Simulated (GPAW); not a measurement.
# HgS (F-43m) in GPAW: a series of runs

The runs below take HgS through single point, with PBE0-1/3, PBE.

All numbers are computed with GPAW 26.7.0; they aren't measurements. Logs are shortened: lines on timing, memory, paths and dates and some standing lists are left out, and cuts for length are marked. The log counts tension as positive stress, the text compression.

### Step 1. The structure

Symmetry: F-43m, No. 216, cubic system. Conventional cell: a = 5.852 Å, b = 5.852 Å, c = 5.852 Å, α = 90.00°, β = 90.00°, γ = 90.00°. Around Hg (site symmetry -43m) lie 4 S at 2.53 Å. S (site symmetry -43m) has 4 Hg at 2.53 Å as nearest neighbours.

Measurements of this composition are mostly on another form, of space group No. 152.

### Step 2. Single point, PBE0-1/3

File run.py:

```python
from ase.dft.bandgap import bandgap
from ase.io import read, write
from gpaw import GPAW, PW

atoms = read('HgS.xyz')

calc = GPAW(mode=PW(450),
            xc={'name': 'HYB_GGA_XC_PBE0_13', 'fraction': 0.3333333333333333, 'omega': 0.0, 'backend': 'pw'},
            kpts={'size': (3, 3, 3), 'gamma': True},
            occupations={'name': 'fermi-dirac', 'width': 0.05},
            nbands=14,
            convergence={'density': 1e-05, 'energy': 1e-05},
            maxiter=60,
            txt='gpaw.txt')
atoms.calc = calc
energy = atoms.get_potential_energy()
calc.write('gs.gpw')
write('result.traj', atoms)
print(f'Energy: {energy:.6f} eV')
print('Fermi level:', round(calc.get_fermi_level(), 4), 'eV')
print(f'Gap: {bandgap(calc)[0]:.4f} eV, direct: {bandgap(calc, direct=True)[0]:.4f} eV')
```

File HgS.xyz:

```xyz
2
Lattice="0.0000000000 2.9258500000 2.9258500000 2.9258500000 0.0000000000 2.9258500000 2.9258500000 2.9258500000 0.0000000000" Properties=species:S:1:pos:R:3 pbc="T T T"
Hg     0.0000000000      0.0000000000      0.0000000000
S      4.3887750000      4.3887750000      4.3887750000
```

Potentials or basis: GPAW PAW data sets (gpaw-data 1.2.1), pw.

Launch:

```
> OMP_NUM_THREADS=1 python run.py
```

gpaw.txt:

```text
__  _  _
 | _ |_)|_||  |
 |__||  | ||/\| - 26.7.0

Input parameters:
  mode=PW(ecut=450.00000000000006),
  convergence={'density': 1e-05, 'energy': 1e-05},
  kpts=MonkhorstPack(size=(3, 3, 3), gamma=True),
  maxiter=60,
  nbands=14,
  occupations=Occupations(name='fermi-dirac', width=0.05),
  xc=XC(name='HYB_GGA_XC_PBE0_13', fraction=0.3333333333333333, omega=0.0, backend='pw')

Diagonalizing LCAO Hamiltonian
Converting LCAO to pw mode

                     S

       Hg

Atoms  # Å, Bohr magnetons
|   | symbol |        x |        y |        z |    initial magnetic moments |
|---|--------|----------|----------|----------|-----------------------------|
| 0 |     Hg | 0.000000 | 0.000000 | 0.000000 | ( 0.0000,  0.0000,  0.0000) |
| 1 |      S | 4.388775 | 4.388775 | 4.388775 | ( 0.0000,  0.0000,  0.0000) |

Unit cell  # Å
| periodic |        x |        y |        z |  lengths |    angles |
|----------|----------|----------|----------|----------|-----------|
|      yes | 0.000000 | 2.925850 | 2.925850 | 4.137777 | 60.000000 |
|      yes | 2.925850 | 0.000000 | 2.925850 | 4.137777 | 60.000000 |
|      yes | 2.925850 | 2.925850 | 0.000000 | 4.137777 | 60.000000 |

Number of symmetries: 24
Symmetry operations  # r_c * U_cc + t_c -> r_c
|    | kind |            matrix            |
|----|------|------------------------------|
|  0 |  E   |  1, 0, 0,  0, 1, 0,  0, 0, 1 |
|  1 |  σ   |  1, 0, 0,  0, 0, 1,  0, 1, 0 |
|  2 |  σ   |  1, 0,-1,  0, 1,-1,  0, 0,-1 |
|  3 |  C3  |  1, 0,-1,  0, 0,-1,  0, 1,-1 |
|  4 |  C3  |  1,-1, 0,  0,-1, 1,  0,-1, 0 |
|  5 |  σ   |  1,-1, 0,  0,-1, 0,  0,-1, 1 |
|  6 |  σ   |  0, 1, 0,  1, 0, 0,  0, 0, 1 |
|  7 |  C3  |  0, 1, 0,  0, 0, 1,  1, 0, 0 |
|  8 |  C2  |  0, 1,-1,  1, 0,-1,  0, 0,-1 |
|  9 |  S4  |  0, 1,-1,  0, 0,-1,  1, 0,-1 |
| 10 |  C3  |  0, 0, 1,  1, 0, 0,  0, 1, 0 |
| 11 |  σ   |  0, 0, 1,  0, 1, 0,  1, 0, 0 |
| 12 |  S4  |  0, 0,-1,  1, 0,-1,  0, 1,-1 |
| 13 |  C3  |  0, 0,-1,  0, 1,-1,  1, 0,-1 |
| 14 |  S4  |  0,-1, 1,  1,-1, 0,  0,-1, 0 |
| 15 |  C2  |  0,-1, 1,  0,-1, 0,  1,-1, 0 |
| 16 |  C3  |  0,-1, 0,  1,-1, 0,  0,-1, 1 |
| 17 |  S4  |  0,-1, 0,  0,-1, 1,  1,-1, 0 |
| 18 |  S4  | -1, 1, 0, -1, 0, 1, -1, 0, 0 |
| 19 |  C3  | -1, 1, 0, -1, 0, 0, -1, 0, 1 |
| 20 |  C3  | -1, 0, 1, -1, 1, 0, -1, 0, 0 |
| 21 |  S4  | -1, 0, 1, -1, 0, 0, -1, 1, 0 |
| 22 |  σ   | -1, 0, 0, -1, 1, 0, -1, 0, 1 |
| 23 |  C2  | -1, 0, 0, -1, 0, 1, -1, 1, 0 |

BZ-sampling:
  Number of BZ points: 27
  Number of IBZ points: 4

  Monkhorst-Pack size: [3, 3, 3]
  Monkhorst-Pack shift: [0, 0, 0]

K-points  # in reciprocal-cell coordinates
|   |                                coordinates |     weight |
|---|--------------------------------------------|------------|
| 0 | (  0.00000000,   0.00000000,   0.00000000) | 0.03703704 |
| 1 | (  0.33333333,   0.33333333,  -0.33333333) | 0.44444444 |
| 2 | (  0.33333333,   0.33333333,   0.00000000) | 0.22222222 |
| 3 | (  0.33333333,   0.33333333,   0.33333333) | 0.29629630 |

Plane wave coefficients: 1093
Cutoff: 450.00000000000006 eV

Spin-components: 1 (collinear spins)
Bands:           14
Projectors:      11
Spin-degeneracy: 2
Datatype:        complex128

Parallelization:
  kpt:    1
  domain: 1
  band:   1

Density:
  Valence electrons: 24.0
  Components: 1
  Grid points: [21 21 21]
  Charge: 0.0  # |e|

Potential:
  Grid points: [21 21 21]

species:
  Hg:
    name:    Mercury
    Z:       80.0
    valence: 18
    core:    62
    charge:  0.0  # [|e|]
    compensation charges:
      type: gauss
      rc: 0.41  # [Å]
      lmax: 2
    cutoffs:
      filter: 2.17  # [Å]
      core: 2.06  # [Å]
    projectors
    | kind |    occ | energy [eV] | rcut [Å] |
    |------|--------|-------------|----------|
    |   6s |  2.000 |      -6.783 |    1.307 |
    |   5p |  6.000 |     -66.572 |    1.291 |
    |   6p |  0.000 |      -1.056 |    1.291 |
    |   5d | 10.000 |      -9.891 |    1.302 |
    |    s |        |      20.429 |    1.307 |
    |    d |        |      17.320 |    1.302 |

    Using partial waves for Hg as LCAO basis

  S:
    name:    Sulfur
    Z:       16.0
    valence: 6
    core:    10
    charge:  0.0  # [|e|]
    compensation charges:
      type: gauss
      rc: 0.24  # [Å]
      lmax: 2
    cutoffs:
      filter: 1.77  # [Å]
      core: 1.66  # [Å]
    projectors
    | kind |    occ | energy [eV] | rcut [Å] |
    |------|--------|-------------|----------|
    |   3s |  2.000 |     -17.254 |    0.974 |
    |   3p |  4.000 |      -7.008 |    0.979 |
    |    s |        |       9.957 |    0.974 |
    |    p |        |      20.203 |    0.979 |
    |    d |        |       0.000 |    0.900 |

    Using partial waves for S as LCAO basis

Reference energy: -544013.398625  # eV

eigensolver:
  PPCG
  Converge bands: occupied
  niter=2

density mixing:
  MSR1-Mixer
  Pratt-step length: 0.05
  Maximum mixing coefficient: 0.75
  Old densities: 10
  SVD Regularization: 0.005
  Good broyden scale: 1.0
  Trust region scale: 1.0
  Backstep threshold: 4.0
  History deletion threshold: 6.0
  Fourier metric: weight=20.0, sigma=0.015

occupation numbers:
  Fermi-Dirac:
    width: 0.0500  # eV

poisson solver:
  ecut: 3600.0000000000005  # eV

xc functional:
  name: HYB_GGA_XC_PBE0_13 with 2 nearest neighbor stencil

convergence criteria:
- Maximum integral of absolute [dens]ity change: 1e-05 electrons / valence electron
- Maximum [total energy] change in last 3 cyles: 1e-05 eV / valence electron
- Maximum integral of absolute [eigenst]ate change: 4e-08 eV^2 / valence electron
maximum number of iterations: 60

IBZ(<points: 4, symmetries: 24>)
Occupied bands: 13
SCF iterations
|iter     | |      energy | eigst |  dens |
|---------|-|-------------|-------|-------|
|iter:   1| |-3553.307595 | +0.47 |       |
|iter:   2| |   -7.031895 | -0.22 | -0.85 |
|iter:   3| |   -7.585176 | -0.86 | -1.15 |
|iter:   4| |   -7.391220 | -1.26 | -1.29 |
|iter:   5| |   -7.411311 | -1.40 | -1.49 |
|iter:   6| |   -7.422909 | -2.77 | -1.69 |
|iter:   7| |   -7.427697 | -2.89 | -2.10 |
|iter:   8| |   -7.427176 | -3.96 | -2.27 |
|iter:   9| |   -7.426123 | -4.02 | -2.33 |
|iter:  10| |   -7.425094 | -4.77 | -2.49 |
|iter:  11| |   -7.422982 | -3.81 | -2.56 |
|iter:  12| |   -7.423161 | -4.65 | -3.28 |
|iter:  13| |   -7.423172c| -5.74 | -3.61 |
|iter:  14| |   -7.423168c| -6.10 | -3.68 |
|iter:  15| |   -7.423169c| -7.25 | -4.48 |
|iter:  16| |   -7.423169c| -7.48c| -4.77 |
|iter:  17| |   -7.423169c| -8.67c| -4.71 |
|iter:  18| |   -7.423169c| -8.66c| -5.05c|

Converged in 18 steps
Energy contributions relative to reference atoms: (reference = -544013.398625)

Energy contributions:
  Kinetic:          36.731820
  Coulomb:         -29.950723
  Zero:             -1.864673
  External:          0.000000
  Xc:             3529.975228
  Entropy:          -0.000000
  Spinorbit:         0.000000
  Hybrid_Xc_Cc:     -3366.952965
  Hybrid_Xc_Vc:       -66.974974
  Hybrid_Xc_Vv:      -108.386882
  ----------------------------
  Free energy:      -7.423169
  Extrapolated:     -7.423169

dipole moment: (-17.094485, -17.094485, -17.094485)  # |e|*Ang

Fermi level: 4.120
Eigenvalues  # (at kpt = [0.000, 0.000, 0.000])
| band index |      eig [eV] | occ [0-2] |
|------------|---------------|-----------|
|          0 |       -64.245 |     2.000 |
|        ... |               |           |
|          4 |        -5.417 |     2.000 |
|          5 |        -5.417 |     2.000 |
|          6 |        -5.417 |     2.000 |
|          7 |        -4.513 |     2.000 |
|          8 |        -4.513 |     2.000 |
|          9 |         3.143 |     2.000 |
|         10 |         3.143 |     2.000 |
|         11 |         3.143 |     2.000 |
|         12 |         5.036 |     0.000 |
|         13 |        11.563 |     0.000 |

Gap: 1.893 eV
Transition (v -> c):
  (s=0, k=0, n=11, [0.00, 0.00, 0.00]) -> (s=0, k=0, n=12, [0.00, 0.00, 0.00])
No difference between direct/indirect transitions
# Writing to gs.gpw (mode='')
```

Run time: 11 min. Hardware: 1 thread of Arm Neoverse V2, shared host; peak memory 0.23 GiB.

Results:

| Item | Value |
| --- | --- |
| Free energy | -7.4232 eV |
| Band gap on the k mesh | 1.89 eV, direct |

Levels at points of the mesh, in eV from the valence-band top:
| k point | band 8 | band 9 | band 10 | band 11 | band 12 | band 13 |
| --- | --- | --- | --- | --- | --- | --- |
| (0.00, 0.00, 0.00) | -7.66 | -7.66 | 0.00 | 0.00 | 0.00 | 1.89 |

Caveat: the k mesh is coarse (spacing up to 0.62 Å⁻¹), so the values aren't converged, least of all with exact exchange; exact exchange converges slowly with the k mesh, and this mesh is small; the PAW data sets were made with another functional, which shifts forces and pressure a little; spin-orbit coupling is left out, which moves the levels of the heavy elements.

### Step 3. Single point, PBE

File run.py:

```python
from ase import Atoms
from ase.dft.bandgap import bandgap
from ase.io import write
from ase.units import GPa
from gpaw import GPAW, PW

atoms = Atoms(['Hg', 'S'],
              cell=[[0.0, 2.92585, 2.92585],
                    [2.92585, 0.0, 2.92585],
                    [2.92585, 2.92585, 0.0]],
              scaled_positions=[[0.0, 0.0, 0.0],
                                [0.75, 0.75, 0.75]],
              pbc=True)

calc = GPAW(mode=PW(600),
            xc='PBE',
            kpts={'size': (4, 4, 4), 'gamma': True},
            occupations={'name': 'fermi-dirac', 'width': 0.05},
            nbands=18,
            convergence={'density': 1e-05, 'energy': 1e-05},
            maxiter=60,
            txt='gpaw.txt')
atoms.calc = calc
energy = atoms.get_potential_energy()
forces = atoms.get_forces()
stress = atoms.get_stress()
calc.write('gs.gpw')
write('result.traj', atoms)
print(f'Energy: {energy:.6f} eV')
print('Forces (eV/A):')
print(forces.round(4))
print('Stress (GPa):', (stress / GPa).round(3))
print('Fermi level:', round(calc.get_fermi_level(), 4), 'eV')
print(f'Gap: {bandgap(calc)[0]:.4f} eV, direct: {bandgap(calc, direct=True)[0]:.4f} eV')
```

Potentials or basis: GPAW PAW data sets (gpaw-data 1.2.1), pw.

Launch:

```
> OMP_NUM_THREADS=1 python run.py
```

Wall time 5.3 s (1 thread of Arm Neoverse V2, shared host); peak memory 0.15 GiB.

The run converged. Its results:

```
Free energy            : -5.2639 eV
Pressure               : 5.1 GPa
Band gap on the k mesh : none (metal or under the smearing width)
```

Levels at points of the mesh, in eV from the Fermi level:
```csv
k point,band 10,band 11,band 12,band 13,band 14
"(0.00, 0.00, 0.00)",-0.39,-0.03,-0.03,-0.03,5.97
"(0.50, 0.50, 0.00)",-4.87,-2.38,-2.38,3.29,3.38
"(0.50, 0.50, 0.50)",-5.51,-1.02,-1.02,1.66,6.71
```

Caveat: the k mesh is coarse (spacing up to 0.46 Å⁻¹), so the values aren't converged. Spin-orbit coupling is left out, which matters for the levels of Hg.
